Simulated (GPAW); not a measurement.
# CrN (P-6m2) in GPAW: equation of state

Aim: energy against volume of CrN in PBEsol, for its equilibrium volume and stiffness.

All numbers are computed with GPAW 26.7.0; they aren't measurements. Logs are shortened: lines on timing, memory, paths and dates and some standing lists are left out, and cuts for length are marked. The log counts tension as positive stress, the text compression.

## 1. The structure

Symmetry: P-6m2, No. 187, hexagonal system. Conventional cell: a = 2.672 Å, b = 2.672 Å, c = 2.579 Å, α = 90.00°, β = 90.00°, γ = 120.00°. Cr (site symmetry -6m2) has 6 N at 2.01 Å as nearest neighbours. N (site symmetry -6m2) is surrounded by 6 Cr at 2.01 Å.

The cell comes from a database or a generator and needn't be the stable form of this composition.

## 2. Equation of state, PBEsol, collinear spin, ferromagnetic start

run.py reads:

```python
from ase import Atoms
from ase.eos import EquationOfState
from ase.io import Trajectory
from ase.units import GPa
from gpaw import GPAW, PW, setup_paths

setup_paths.insert(0, '.')

atoms = Atoms(['Cr', 'N'],
              cell=[[2.6717856673, 0.0, 0.0],
                    [-1.3358928337, 2.3138342614, 0.0],
                    [0.0, 0.0, 2.57894308]],
              scaled_positions=[[0.6666666667, 0.3333333333, 0.5],
                                [0.3333333333, 0.6666666667, 0.0]],
              pbc=True)
atoms.set_initial_magnetic_moments([3.0, 0.0])

traj = Trajectory('eos.traj', 'w')
volumes, energies = [], []
for x in [0.94, 0.96, 0.98, 1.0, 1.02, 1.04, 1.06]:
    a = atoms.copy()
    a.set_cell(atoms.cell * x**(1 / 3), scale_atoms=True)
    calc = GPAW(mode=PW(800),
                xc='PBEsol',
                kpts={'size': (11, 11, 10), 'gamma': True},
                occupations={'name': 'fermi-dirac', 'width': 0.05},
                nbands=15,
                convergence={'density': 1e-05, 'energy': 1e-05},
                maxiter=150,
                txt=f'eos-{x:.2f}.txt')
    a.calc = calc
    energies.append(a.get_potential_energy(force_consistent=True))
    volumes.append(a.get_volume())
    p = -a.get_stress()[:3].mean() / GPa
    calc.write(f'eos-{x:.2f}.gpw')
    traj.write(a)
    print(f'{x:.2f} {volumes[-1]:10.4f} A^3 {energies[-1]:14.6f} eV {p:9.3f} GPa', flush=True)

v0, e0, B = EquationOfState(volumes, energies, eos='birchmurnaghan').fit()
print(f'V0 = {v0:.4f} A^3, E0 = {e0:.6f} eV, B0 = {B / GPa:.2f} GPa')
```

Potentials or basis: PAW data sets generated in the run's folder for this functional, pw.

Run with:

```sh
gpaw-setup -f PBEsol Cr N
OMP_NUM_THREADS=1 python run.py
```

The log of the run:

```text
__  _  _
 | _ |_)|_||  |
 |__||  | ||/\| - 26.7.0

Input parameters:
  mode=PW(ecut=800.0),
  convergence={'density': 1e-05, 'energy': 1e-05},
  kpts=MonkhorstPack(size=(11, 11, 10), gamma=True),
  maxiter=150,
  nbands=15,
  occupations=Occupations(name='fermi-dirac', width=0.05),
  xc=XC(name='PBEsol')

Diagonalizing LCAO Hamiltonian
Converting LCAO to pw mode

          Cr
        N

Atoms  # Å, Bohr magnetons
|   | symbol |         x |        y |        z |    initial magnetic moments |
|---|--------|-----------|----------|----------|-----------------------------|
| 0 |     Cr |  1.308622 | 0.755533 | 1.263148 | ( 0.0000,  0.0000,  3.0000) |
| 1 |      N | -0.000000 | 1.511067 | 0.000000 | ( 0.0000,  0.0000,  0.0000) |

Unit cell  # Å
| periodic |         x |        y |        z |  lengths |     angles |
|----------|-----------|----------|----------|----------|------------|
|      yes |  2.617244 | 0.000000 | 0.000000 | 2.617244 |  90.000000 |
|      yes | -1.308622 | 2.266600 | 0.000000 | 2.617244 |  90.000000 |
|      yes |  0.000000 | 0.000000 | 2.526297 | 2.526297 | 120.000000 |

Number of symmetries: 12
Symmetry operations  # r_c * U_cc + t_c -> r_c
|    | kind |            matrix            |
|----|------|------------------------------|
|  0 |  σ   |  1, 1, 0,  0,-1, 0,  0, 0, 1 |
|  1 |  C2  |  1, 1, 0,  0,-1, 0,  0, 0,-1 |
|  2 |  E   |  1, 0, 0,  0, 1, 0,  0, 0, 1 |
|  3 |  σ   |  1, 0, 0,  0, 1, 0,  0, 0,-1 |
|  4 |  C3  |  0, 1, 0, -1,-1, 0,  0, 0, 1 |
|  5 |  S3  |  0, 1, 0, -1,-1, 0,  0, 0,-1 |
|  6 |  σ   |  0,-1, 0, -1, 0, 0,  0, 0, 1 |
|  7 |  C2  |  0,-1, 0, -1, 0, 0,  0, 0,-1 |
|  8 |  σ   | -1, 0, 0,  1, 1, 0,  0, 0, 1 |
|  9 |  C2  | -1, 0, 0,  1, 1, 0,  0, 0,-1 |
| 10 |  C3  | -1,-1, 0,  1, 0, 0,  0, 0, 1 |
| 11 |  S3  | -1,-1, 0,  1, 0, 0,  0, 0,-1 |

BZ-sampling:
  Number of BZ points: 1210
  Number of IBZ points: 96

  Monkhorst-Pack size: [11, 11, 10]
  Monkhorst-Pack shift: [0.0, 0.0, 0.05]

K-points  # in reciprocal-cell coordinates
|     |                                coordinates |     weight |
|-----|--------------------------------------------|------------|
|   0 | (  0.00000000,   0.00000000,   0.00000000) | 0.00082645 |
|   1 | (  0.00000000,   0.00000000,   0.10000000) | 0.00165289 |
|   2 | (  0.00000000,   0.00000000,   0.20000000) | 0.00165289 |
|   3 | (  0.00000000,   0.00000000,   0.30000000) | 0.00165289 |
|   4 | (  0.00000000,   0.00000000,   0.40000000) | 0.00165289 |
|   5 | (  0.00000000,   0.00000000,   0.50000000) | 0.00082645 |
|   6 | (  0.09090909,   0.00000000,   0.00000000) | 0.00495868 |
|   7 | (  0.09090909,   0.00000000,   0.10000000) | 0.00991736 |
|   8 | (  0.09090909,   0.00000000,   0.20000000) | 0.00991736 |
|   9 | (  0.09090909,   0.00000000,   0.30000000) | 0.00991736 |
| ... |                                            |            |
|  95 | (  0.45454545,   0.45454545,   0.50000000) | 0.00495868 |

Plane wave coefficients: 794
Cutoff: 800.0 eV

Spin-components: 2 (collinear spins)
Bands:           15
Projectors:      11
Spin-degeneracy: 1
Datatype:        complex128

Parallelization:
  kpt:    1
  domain: 1
  band:   1

Density:
  Valence electrons: 11.0
  Components: 2
  Grid points: [18 18 18]
  Charge: 0.0  # |e|

Potential:
  Grid points: [18 18 18]

species:
  Cr:
    name:    Chromium
    Z:       24.0
    valence: 6
    core:    18
    charge:  0.0  # [|e|]
    compensation charges:
      type: gauss
      rc: 0.35  # [Å]
      lmax: 2
    cutoffs:
      filter: 2.14  # [Å]
      core: 3.04  # [Å]
    projectors
    | kind |    occ | energy [eV] | rcut [Å] |
    |------|--------|-------------|----------|
    |   4s |  1.000 |      -4.015 |    1.164 |
    |   4p |  0.000 |      -0.955 |    1.217 |
    |   3d |  5.000 |      -2.928 |    1.111 |
    |    s |        |      23.196 |    1.164 |
    |    p |        |      26.257 |    1.217 |
    |    d |        |      24.283 |    1.111 |

    Using partial waves for Cr as LCAO basis

  N:
    name:    Nitrogen
    Z:       7.0
    valence: 5
    core:    2
    charge:  0.0  # [|e|]
    compensation charges:
      type: gauss
      rc: 0.18  # [Å]
      lmax: 2
    cutoffs:
      filter: 1.11  # [Å]
      core: 0.96  # [Å]
    projectors
    | kind |    occ | energy [eV] | rcut [Å] |
    |------|--------|-------------|----------|
    |   2s |  2.000 |     -18.455 |    0.603 |
    |   2p |  3.000 |      -7.035 |    0.529 |
    |    s |        |       8.756 |    0.603 |
    |    p |        |      20.177 |    0.529 |
    |    d |        |       0.000 |    0.577 |

    Using partial waves for N as LCAO basis

Reference energy: -30029.094201  # eV

eigensolver:
  PPCG
  Converge bands: occupied
  niter=2

density mixing:
  MSR1-Mixer
  Pratt-step length: 0.05
  Maximum mixing coefficient: 0.75
  Old densities: 10
  SVD Regularization: 0.005
  Good broyden scale: 1.0
  Trust region scale: 1.0
  Backstep threshold: 4.0
  History deletion threshold: 6.0
  Fourier metric: weight=20.0, sigma=0.015

occupation numbers:
  Fermi-Dirac:
    width: 0.0500  # eV

poisson solver:
  ecut: 6400.0  # eV

xc functional:
  name: PBEsol with 2 nearest neighbor stencil

convergence criteria:
- Maximum integral of absolute [dens]ity change: 1e-05 electrons / valence electron
- Maximum [total energy] change in last 3 cyles: 1e-05 eV / valence electron
- Maximum integral of absolute [eigenst]ate change: 4e-08 eV^2 / valence electron
maximum number of iterations: 150

SCF iterations
|iter     | |      energy | eigst |  dens |  magmom |
|---------|-|-------------|-------|-------|---------|
|iter:   1| |  -20.037935 | +0.13 |       |  +2.9885|
|iter:   2| |  -19.774486 | -1.82 | -0.49 |  +2.8870|
|iter:   3| |  -19.679214 | -1.50 | -0.54 |  +1.9524|
|iter:   4| |  -19.870362 | -2.37 | -0.89 |  +1.3014|
|iter:   5| |  -19.969667 | -2.50 | -1.07 |  +0.4485|
|iter:   6| |  -19.989460 | -3.08 | -1.52 |  +0.0582|
|iter:   7| |  -19.998664 | -3.36 | -1.70 |  +0.0220|
|iter:   8| |  -20.000099 | -4.20 | -2.20 |  +0.0284|
|iter:   9| |  -20.000212 | -5.16 | -2.75 |  +0.0165|
|iter:  10| |  -20.000269 | -5.49 | -3.11 |  +0.0050|
|iter:  11| |  -20.000274c| -6.43 | -3.65 |  +0.0001|
|iter:  12| |  -20.000274c| -7.88c| -4.16 |  -0.0001|
|iter:  13| |  -20.000274c| -8.03c| -4.79 |  -0.0000|
|iter:  14| |  -20.000274c| -8.77c| -5.38c|  -0.0000|

Converged in 14 steps
Energy contributions relative to reference atoms: (reference = -30029.094201)

Energy contributions:
  Kinetic:           2.328853
  Coulomb:          -6.774982
  Zero:              0.435398
  External:          0.000000
  Xc:              -15.984156
  Entropy:          -0.010774
  Spinorbit:         0.000000
  ----------------------------
  Free energy:     -20.005661
  Extrapolated:    -20.000274

dipole moment: (1.475123, -0.851646, -6.271632)  # |e|*Ang

Total magnetic moment: (0.000000, 0.000000, -0.000012)

Local magnetic moments
|        x |        y |         z |
|----------|----------|-----------|
| 0.000000 | 0.000000 | -0.000012 |  # Cr   0
| 0.000000 | 0.000000 |  0.000004 |  # N    1

Fermi level: 14.247
Eigenvalues  # (at kpt = [0.000, 0.000, 0.000])
| band index |      eig [eV] | occ [0-1] |      eig [eV] | occ [0-1] |
|------------|---------------|-----------|---------------|-----------|
|          0 |        -4.975 |     1.000 |        -4.975 |     1.000 |
|          1 |         9.346 |     1.000 |         9.346 |     1.000 |
|          2 |         9.346 |     1.000 |         9.346 |     1.000 |
|          3 |         9.822 |     1.000 |         9.822 |     1.000 |
|          4 |        11.659 |     1.000 |        11.659 |     1.000 |
|          5 |        14.571 |     0.002 |        14.571 |     0.002 |
|          6 |        14.571 |     0.002 |        14.571 |     0.002 |
|          7 |        16.837 |     0.000 |        16.837 |     0.000 |
|          8 |        16.837 |     0.000 |        16.837 |     0.000 |
|          9 |        20.930 |     0.000 |        20.930 |     0.000 |
|         10 |        24.614 |     0.000 |        24.614 |     0.000 |
|         11 |        24.849 |     0.000 |        24.849 |     0.000 |
|         12 |        24.849 |     0.000 |        24.849 |     0.000 |
|        ... |               |           |               |           |
|         14 |        32.977 |     0.000 |        32.977 |     0.000 |

No gap
No difference between direct/indirect transitions

Stress tensor  # eV/Ang^3
|         x |         y |         z |
|-----------|-----------|-----------|
| -0.130744 | -0.000000 |  0.000000 |
| -0.000000 | -0.130744 |  0.000000 |
|  0.000000 |  0.000000 | -0.193532 |

# Writing to eos-0.94.gpw (mode='')
```

Run time: 7.3 min. Hardware: 1 thread of Arm Neoverse V2, shared host; peak memory 0.28 GiB.

What came out:

| Quantity | Value |
| --- | --- |
| Equilibrium volume | 7.93 Å³/atom |
| Bulk modulus at fixed shape and positions | 394 GPa |
| Pressure derivative of the bulk modulus | 4.5 |

Energy against volume, from the lowest point:
```csv
volume (Å³/atom),energy (meV/atom)
7.493,32.96
7.653,12.72
7.812,2.07
7.972,0.00
8.131,5.61
8.290,18.07
8.450,36.71
```

Caveat: the cell was scaled at fixed shape and fractional positions, which overstates the stiffness of a crystal with free parameters, most of all of layers and chains.
